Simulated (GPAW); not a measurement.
GaN:

```
Ga N
1.0
     3.18000    0.00000    0.00000
    -1.59000    2.75396    0.00000
     0.00000    0.00000    5.16600
Ga N
2 2
Direct
  0.66667 0.33333 0.50000
  0.33333 0.66667 0.00000
  0.66667 0.33333 0.87500
  0.33333 0.66667 0.37500
```

* Program: GPAW 26.7.0
* Task: relaxation of cell and atoms
* Functional: AM05
* Potentials or basis: PAW data sets generated in the run's folder for this functional
* Cutoff: 800 eV
* Basis: pw
* k mesh: 7 × 7 × 4
* Occupations: fermi-dirac, width 0.05 eV
* Spin: no spin polarisation

At the start: pressure 9.5 GPa; volume 11.31 Å³/atom.

Q: How do energy, volume and symmetry change on relaxing?

A: Over 6 steps the energy falls by 16.5 meV/atom and the volume is 11.81 Å³/atom (+4.4 %); space group P6_3mc (No. 186, to 0.05 Å).

Step by step:
```csv
step,energy change (eV),largest force (eV/Å),pressure (GPa),volume (Å³)
1,0.0000,0.1807,9.49,45.24
2,-0.0206,0.0867,7.78,45.57
3,-0.0633,0.1155,1.18,46.96
4,-0.0652,0.0830,0.31,47.16
5,-0.0661,0.0255,-0.09,47.25
6,-0.0662,0.0025,-0.05,47.24
```

Final structure:
```
Ga N
1.0
     3.22540    0.00000    0.00000
    -1.61270    2.79328    0.00000
     0.00000    0.00000    5.24380
Ga N
2 2
Direct
  0.66667 0.33333 0.49894
  0.33333 0.66667 0.99894
  0.66667 0.33333 0.87605
  0.33333 0.66667 0.37605
```

Caveat: the data sets keep Ga 3d, Li 1s and Be 1s frozen, and some such compounds lay over 1.5 % in volume off other programs; the real-space grid changes only in steps as the cell moves.

Time and hardware: the AM05 cell relaxation behind this (4 atoms in its input) took 2.6 min on one thread of Arm Neoverse V1. The host was shared, so the time is rough.
